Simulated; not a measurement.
How much do the gradients of SiP2 depend on the method?

Cell: a Materials Project structure (computed, not necessarily an observed phase), taken as it stands.

Space group Pbam (No. 55); a = 10.1946, b = 14.9840, c = 3.4407 Å.

```csv
site,Wyckoff,site symmetry,x,y,z
Si1,4g,..m,0.5888,0.8400,0.0000
Si5,4h,..m,0.8055,0.7322,0.5000
P9,4g,..m,0.6716,0.7006,0.0000
P13,4g,..m,0.7595,0.9373,0.0000
P17,4h,..m,0.8745,0.8802,0.5000
P21,4h,..m,0.9592,0.6235,0.5000
```

One atom of each set is listed.

First run. Computed with an electronic-structure code: DFT, PBE, plane waves and PAW, scalar-relativistic, 420 eV cutoff, Γ-centred 3×2×9 k-points, Fermi–Dirac smearing 0.05 eV.

```csv
site,V_zz (10²¹ V/m²),η
Si1,-0.84,0.33
Si5,0.32,0.68
P9,-4.17,0.13
P13,-9.42,0.36
P17,-9.01,0.30
P21,-4.98,0.27
```

Second run. The same atoms and settings, except that the functional is r2SCAN and the cutoff is 500 eV.

Q: What does the second run give?

A: 

```
site   V_zz     η  change of V_zz
 Si1  -0.89  0.38           -0.05
 Si5   0.35  0.64           +0.03
  P9  -4.32  0.14           -0.15
 P13  -9.75  0.35           -0.33
 P17  -9.41  0.28           -0.40
 P21  -5.12  0.26           -0.14
```

The largest change of V_zz is on P17, from -9.01 to -9.41. In per cent, |V_zz| changes by +7 on Si, +3 to +4 on P (all sites that start above 0.5).

For the first run: The largest force is 0.4 eV/Å, so the atoms aren't at the calculated equilibrium and relaxing them would move these values.

Time and hardware: of two timed runs behind this (inputs of 24 atoms), the shorter took 70 s of wall time and the longer 1.9 min, on one thread of Intel Xeon 6975P-C (Granite Rapids). Launch command: `dft run input.yaml --threads 1 --pin off --max-ram 2560MiB --backend cpu --events-out ev --progress --plain --runs-dir out`. The hosts were shared with other jobs. The program was a development build.
